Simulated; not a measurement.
An input for the program (SnSb):

File input.yaml:

```yaml
crystal:
  lattice:
    - [0.0, 3.065, 3.065]
    - [3.065, 0.0, 3.065]
    - [3.065, 3.065, 0.0]
  atoms:
    - { symbol: Sb, position: [0.5, 0.5, 0.5] }
    - { symbol: Sn, position: [0.0, 0.0, 0.0] }
hamiltonian:
  xc: r2scanh
  pseudopotentials: { kind: nc, accuracy: stringent, xc_functional: pbesol }
kpoints:
  mp_grid: { grid: [4, 4, 4] }
scf:
  occupations: { method: fixed }
  n_extra_bands: 6
output:
  forces: true
  stress: true
  eigenvalues: true
  dos: { projected: false, de: 0.05 }
```

Potentials or basis: PseudoDojo PBEsol stringent.

Launch:

```bash
$ dft run input.yaml --threads 1 --pin off --max-ram 2560MiB --backend cpu --events-out ev --progress --plain --runs-dir out
```

**Question.** How does this run end?

**Answer.** The run stopped without a result. It printed:

Output:

```text
Error: inconsistent input (scf.occupations.method, magnetization): a σ = 0 step fill (method: fixed, or a smearing width below the step floor) cannot realise an odd electron count (45) without a locked total moment — the per-k integer fill puts the same N_el/2 bands in each spin channel; set magnetization.spin_polarized: true with magnetization.spin_locking.lock_magnetization: hard and an odd magnetization.initial_magnetization (the unpaired electron then fills one channel), or use a smearing method with a finite width, such as fermi_dirac
```

Time and hardware: the run behind this (2 atoms in its input) lasted 0.04 s of wall time on one thread of Arm Neoverse V1, with a peak memory of 0.068 GiB. The host was shared, so the time is rough. The program was a development build.
